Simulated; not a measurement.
Run this with the DFT code, driven from Python and show what comes out.

The script, `formation_inpt.py`:
```python
"""Formation energy of InPt from the elements, after relaxing cells and atoms."""

from collections import Counter
from dataclasses import dataclass

import dft
import numpy as np


@dataclass(frozen=True)
class Settings:
    xc: str = "pbesol"
    k_spacing: float = 0.27
    filling: str = "fermi_dirac"
    smearing_width: float = 0.1


cfg = Settings()

PHASES = {
    "InPt": (
        [[1.58244306, 0.91362393, 4.32863445], [-1.58244306, 0.91362393, 4.32863445], [0.0, -1.82724786, 4.32863445]],
        [
            ("In", [0.5, 0.5, 0.5]),
            ("Pt", [0.0, 0.0, 0.0]),
        ],
    ),
    "In": (
        [[-1.62547, 1.62547, 2.4737], [1.62547, -1.62547, 2.4737], [1.62547, 1.62547, -2.4737]],
        [
            ("In", [0.0, 0.0, 0.0]),
        ],
    ),
    "Pt": (
        [[0.0, 1.9609, 1.9609], [1.9609, 0.0, 1.9609], [1.9609, 1.9609, 0.0]],
        [
            ("Pt", [0.0, 0.0, 0.0]),
        ],
    ),
}


def build(vectors, sites):
    crystal = dft.Crystal(lattice=dft.Lattice.of(vectors))
    for symbol, position in sites:
        crystal = crystal.atom(symbol, position)
    return crystal


def ground_state(name, crystal):
    calc = (
        crystal.calculation()
        .functional(cfg.xc)
        .basis(21 * dft.Ha)
        .kpoints(spacing=cfg.k_spacing)
        .occupations(cfg.filling, width=cfg.smearing_width)
        .stress()
    )
    calc = calc.relax(force_tolerance=0.01, cell=True)
    return calc.run()


def counts(outcome):
    return Counter(site.symbol for site in outcome.lattice.sites)

def formation_energy(outcome, mu):
    n = counts(outcome)
    return (outcome.report["energy_sigma0_ev"] - sum(k * mu[element] for element, k in n.items())) / sum(n.values())


def volume_per_atom(outcome):
    return abs(np.linalg.det(outcome.lattice.cell_ang)) / len(outcome.lattice.sites)


def main() -> None:
    phases = {name: build(*cell) for name, cell in PHASES.items()}

    done = {}
    for name, crystal in phases.items():
        done[name] = ground_state(name, crystal)
        print(f"{name}: {done[name].report['energy_sigma0_ev']:.4f} eV, {len(done[name].lattice.sites)} atoms")

    # chemical potentials of the elements at zero temperature
    references = {"In": "In", "Pt": "Pt"}
    mu = {element: done[name].report["energy_sigma0_ev"] / len(done[name].lattice.sites) for element, name in references.items()}

    target = done["InPt"]
    heat = formation_energy(target, mu)
    rows = [(name, len(o.lattice.sites), volume_per_atom(o), formation_energy(o, mu)) for name, o in done.items()]
    print("| phase | atoms | V (A^3/atom) | E_form (eV/atom) |")
    print("| --- | --- | --- | --- |")
    for row in rows:
        print(f"| {row[0]} | {row[1]:d} | {row[2]:.3f} | {row[3]:.4f} |")


if __name__ == "__main__":
    main()
```

`python formation_inpt.py` gives:
```text
InPt: -17909.7774 eV, 2 atoms
In: -5525.4084 eV, 1 atoms
Pt: -12383.8324 eV, 1 atoms
| phase | atoms | V (A^3/atom) | E_form (eV/atom) |
| --- | --- | --- | --- |
| InPt | 2 | 17.824 | -0.2683 |
| In | 1 | 25.546 | 0.0000 |
| Pt | 1 | 15.042 | 0.0000 |
```

Caveats:
- Total energies depend on the potentials; only differences at equal settings carry meaning.
- No spin polarisation was allowed.
- For the metals among these phases the mesh is modest: differences between phases can be off by up to 40 meV an atom.
- Spin-orbit coupling, which matters for elements this heavy, is left out.
- The cells come from databases of deposited and of computed structures, and not all need be stable phases.
- The compound is the structure given, not necessarily its lowest; energies are at zero temperature, with no correction for gases. A semilocal functional's error on such energies is often 0.05 to 0.1 eV an atom, and 0.1 to 0.3 eV against gases such as O2 or F2.
- It ran for 77 s on 1 thread of Arm Neoverse N1 (shared host), peak memory 0.47 GiB.
